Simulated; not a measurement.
# Pm-3m: 4 crystals compared

All 4 crystals share space group Pm-3m (No. 221) and the same kinds of sites, 2 atoms in the primitive cell. They are database entries and needn't be the stable phases. The set is a selection: crystals with an unstable lattice, a very soft shear in a metal or doubtful stress slopes were left out. Cells are relaxed by PAW under the functional.

Quantity: elastic moduli (Hill averages, relaxed ions; θ_D from sound speeds over directions). Level: LDA, all-electron LAPW, scalar-relativistic.

| crystal | cell (conventional) | k mesh | smearing (eV) | B (GPa) | G (GPa) | C11 (GPa) | C44 (GPa) | ν | θ_D (K) |
| --- | --- | --- | --- | --- | --- | --- | --- | --- | --- |
| CsCl | a = 3.969 Å | 6×6×6 | none | 24.9 | 14.2 | 44.5 | 13.9 | 0.260 | 187 |
| TlCl | a = 3.694 Å | 6×6×6 | none | ? | ? | ? | ? | ? | ? |
| LiHg | a = 3.197 Å | 14×14×14 | 0.10 | 46.8 | 18.8 | 56.1 | 35.6 | 0.323 | 168 |
| BaHg | a = 4.024 Å | 10×10×10 | 0.05 | 33.0 | 18.7 | 53.9 | 21.1 | 0.261 | 153 |

**Question.** What did the calculation give for TlCl?

**Answer.** B = 37.8 GPa, G = 14.0 GPa, C11 = 55.3 GPa, C44 = 14.7 GPa, ν = 0.335, θ_D = 152 K.

Keep in mind: no spin-orbit coupling on heavy atoms (TlCl, LiHg, BaHg); responses of metals move with mesh and smearing (LiHg, BaHg); the softest shear constant rests on one k mesh, and a soft shear can herald a distortion on cooling (LiHg).

Timing: 4 timed runs behind this (LDA elastic-constant; inputs of 2 atoms) needed 32 s to 4 min of wall time each, on one thread of various Arm Neoverse and Intel Xeon processors. Launch command: `dft run input.yaml --threads 1 --pin off --max-ram 2560MiB --backend cpu --events-out ev --progress --plain --runs-dir out`. The hosts were shared, and the program was a development build.
